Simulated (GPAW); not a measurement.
Here is a GPAW 26.7.0 calculation.

Contents of run.py:

```python
from ase.dft.bandgap import bandgap
from ase.io import read, write
from ase.units import GPa
from gpaw import GPAW, PW

atoms = read('HgS.xyz')

calc = GPAW(mode=PW(600),
            xc='PBE',
            kpts={'size': (8, 8, 8), 'gamma': True},
            occupations={'name': 'methfessel-paxton', 'order': 0, 'width': 0.025},
            nbands=18,
            convergence={'density': 1e-05, 'energy': 1e-05},
            maxiter=150,
            txt='gpaw.txt')
atoms.calc = calc
energy = atoms.get_potential_energy()
forces = atoms.get_forces()
stress = atoms.get_stress()
calc.write('gs.gpw')
write('result.traj', atoms)
print(f'Energy: {energy:.6f} eV')
print('Forces (eV/A):')
print(forces.round(4))
print('Stress (GPa):', (stress / GPa).round(3))
print('Fermi level:', round(calc.get_fermi_level(), 4), 'eV')
print(f'Gap: {bandgap(calc)[0]:.4f} eV, direct: {bandgap(calc, direct=True)[0]:.4f} eV')
```

Contents of HgS.xyz:

```xyz
2
Lattice="0.0000000000 2.9258500000 2.9258500000 2.9258500000 0.0000000000 2.9258500000 2.9258500000 2.9258500000 0.0000000000" Properties=species:S:1:pos:R:3 pbc="T T T"
Hg     0.0000000000      0.0000000000      0.0000000000
S      4.3887750000      4.3887750000      4.3887750000
```

Potentials or basis: GPAW PAW data sets (gpaw-data 1.2.1), pw.

Launch:

```sh
$ OMP_NUM_THREADS=1 python run.py
```

Problem. Predict the pressure.

Solution. 4.8 GPa.

Problem. Predict the band gap on the k mesh.

Solution. None (metal or under the smearing width).

Spin-orbit coupling is left out, which matters for the levels of Hg.

The PBE single point behind this (2 atoms in its input) needed 19 s of wall time on one thread of Arm Neoverse V1. The host was shared, so the time is rough.
